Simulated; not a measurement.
Crystal: TiAl2.

```xyz
6
Lattice="1.9795 -6.0472 0.0000 1.9795 6.0472 0.0000 0.0000 0.0000 4.0315" Properties=species:S:1:pos:R:3 pbc="T T T"
Ti    1.9795    1.8021    0.0000
Ti    1.9795   -1.8021    0.0000
Al    1.9795    0.0000    2.0158
Al    1.9795    3.9186    2.0158
Al    1.9795   -3.9186    2.0158
Al    0.0000    0.0000    0.0000
```

```yaml
Program: an electronic-structure code
Task: single point
Functional: PBE
Potentials_or_basis: built-in PAW
Cutoff: "420 eV (not typed: the program's choice for these potentials)"
k_mesh: 7 × 7 × 7
Occupations: fermi-dirac, width 0.05 eV
Spin: no spin polarisation
```

On this cell: pressure -0.1 GPa; largest force 0.901 eV/Å; band gap on the k mesh none (metal or under the smearing width).

The same run follows on a disturbed copy (atoms moved at random, drawn with an rms of 0.05 Å):

```xyz
6
Lattice="1.9795 -6.0472 0.0000 1.9795 6.0472 0.0000 0.0000 0.0000 4.0315" Properties=species:S:1:pos:R:3 pbc="T T T"
Ti    1.9349    1.8239    0.0268
Ti    1.9627   -1.7950    0.0110
Al    2.0052    0.0065    2.0672
Al    1.9615    3.9106    2.0149
Al    2.0481   -3.9987    1.9762
Al   -0.0086   -0.0290   -0.0384
```

What changes?

The energy (extrapolated to zero smearing) moves by +12.1 meV/atom; pressure 0.1 GPa; largest force 1.170 eV/Å; band gap on the k mesh none (metal or under the smearing width).

Forces on the atoms (eV/Å):
```
Ti   0.608  0.557 -0.293
Ti   0.099 -1.164  0.051
Al  -0.148 -0.094 -0.516
Al   0.200  0.162  0.055
Al  -0.713  0.276  0.335
Al  -0.045  0.263  0.368
```

Stress tensor (GPa, compression positive):
```
-0.19  0.38 -0.14
 0.38  1.56  0.00
-0.14  0.00 -1.12
```

Run times: of two timed runs behind this (PBE single point; inputs of 6 atoms), the shorter took 3 s of wall time and the longer 13 s, on 2 threads of AMD EPYC 7B13 (Zen 3). Launch command: `dft run input.yaml --threads 2 --pin off --max-ram 5120MiB --backend cpu --events-out ev --progress --plain --runs-dir out`. The hosts were shared, and the program was a development build.
